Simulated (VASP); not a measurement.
A run of VASP 6.6.1 is set up as follows.

INCAR

```
SYSTEM = AgI
PREC = Accurate
ENCUT = 520
EDIFF = 1E-7
ISMEAR = 0
SIGMA = 0.01
LREAL = .False.
LASPH = .True.
NELM = 80
ALGO = Fast
ISIF = 2
LWAVE = .False.
LCHARG = .True.
GGA = PE
LELF = .True.
LVHAR = .True.
NBANDS = 16
```

KPOINTS

```
regular mesh
0
Gamma
  4 4 4
  0 0 0
```

File POSCAR:

```
AgI
1.0
    0.0000000000      2.9285000000      2.9285000000
    2.9285000000      0.0000000000      2.9285000000
    2.9285000000      2.9285000000      0.0000000000
Ag I
1 1
Direct
    0.5000000000      0.5000000000      0.5000000000
    0.0000000000      0.0000000000      0.0000000000
```

Potentials or basis: VASP PAW PBE potentials, release 64 (Ag, I).

Launch:

```bash
$ cat potpaw_PBE.64/Ag/POTCAR potpaw_PBE.64/I/POTCAR > POTCAR
$ mpirun -np 1 vasp_std > vasp.out
```

Question: Estimate the pressure.

Answer: 8.4 GPa.

Question: What does it give for the band gap on the k mesh?

Answer: 0.28 eV, indirect (least direct gap 2.90 eV).

Caveat: the k mesh is coarse (spacing up to 0.46 Å⁻¹), so the values aren't converged; spin-orbit coupling is left out, which moves the levels of the heavy elements. A k mesh can miss the band edges.

Timing: the PBE single point behind this (2 atoms in its input) took 6.2 s (wall time) on one MPI rank of Intel Xeon 6975P-C (Granite Rapids). The host was shared with other jobs, which can slow a run.
